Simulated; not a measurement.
**O in place of S: SiS2 and SiO2**

The calculation used DFT PBE, scalar-relativistic, plane waves, PAW. Settings: cutoff 420 eV, Γ-centred meshes spaced at most about 0.3 Å⁻¹, and about 0.25 Å⁻¹ or finer for metals (2π included), Gaussian smearing. No spin polarisation.

Formation energies are uncorrected and refer to the elements' standard structures at the same level (O₂ as a molecule).

SiS2 in the beta-cristobalite type (Fd-3m (No. 227); invented) has a = 9.800 Å, 39.22 Å³/atom, shortest distance 2.12 Å (Si–S), formation energy 0.05 eV/atom, no gap on its mesh:

Space group Fd-3m:1 (No. 227). a = 9.800 Å, b = 9.800 Å, c = 9.800 Å, α = 90.00°, β = 90.00°, γ = 90.00°
```csv
atom,site,symmetry,x,y,z
Si,8a,-43m,0.5000,0.0000,0.5000
S,16c,.-3m,0.1250,0.1250,0.1250
```

Task: Predict cell, gap and energy of SiO2 in the same type.

Result: SiO2 (COD) has a = 7.461 Å, 17.30 Å³/atom, shortest distance 1.62 Å (Si–O), formation energy -2.77 eV/atom, a gap of 5.37 eV on its mesh. The volume per atom changes by -55.9 % and the formation energy by -2.82 eV/atom (from unrounded values). The gap opens. The covalent radius goes from 1.05 Å (S) to 0.66 Å (O), a change of -0.39 Å, and the nearest contact of that site goes from 2.12 Å (S–Si) to 1.62 Å (O–Si); the electronegativity goes from 2.58 to 3.44. The lowest form of SiS2 computed here is another, Ibam (COD), 0.74 eV/atom lower. That form is held by weak contacts, which a level without dispersion describes poorly. The lowest form of SiO2 computed here is another, I-42d (COD), 16 meV/atom lower.

```cif
data_structure
_symmetry_space_group_name_H-M 'Fd-3m:1'
_symmetry_Int_Tables_number 227
_cell_length_a 7.4607
_cell_length_b 7.4607
_cell_length_c 7.4607
_cell_angle_alpha 90.000
_cell_angle_beta 90.000
_cell_angle_gamma 90.000
_cell_volume 415.28
loop_
_atom_site_label
_atom_site_type_symbol
_atom_site_symmetry_multiplicity
_atom_site_Wyckoff_symbol
_atom_site_fract_x
_atom_site_fract_y
_atom_site_fract_z
_atom_site_occupancy
Si1 Si 8 a 0.25000 0.25000 0.25000 1
O1 O 16 c 0.87500 0.87500 0.12500 1
```

Kohn–Sham gaps at this level usually fall short of measured ones. The zero gap of SiS2 Fd-3m may come from the functional, which often closes small gaps. The reference form of S is held partly by dispersion forces, which this level lacks. Imaginary modes, an unstable elastic tensor or a fall on shaking show saddle points in SiO2 (beta-cristobalite type, Fd-3m). A cell with a positive formation energy lies above its elements. Some structure types and database cells were kept out of the candidates from the start, so a known form may be missing.
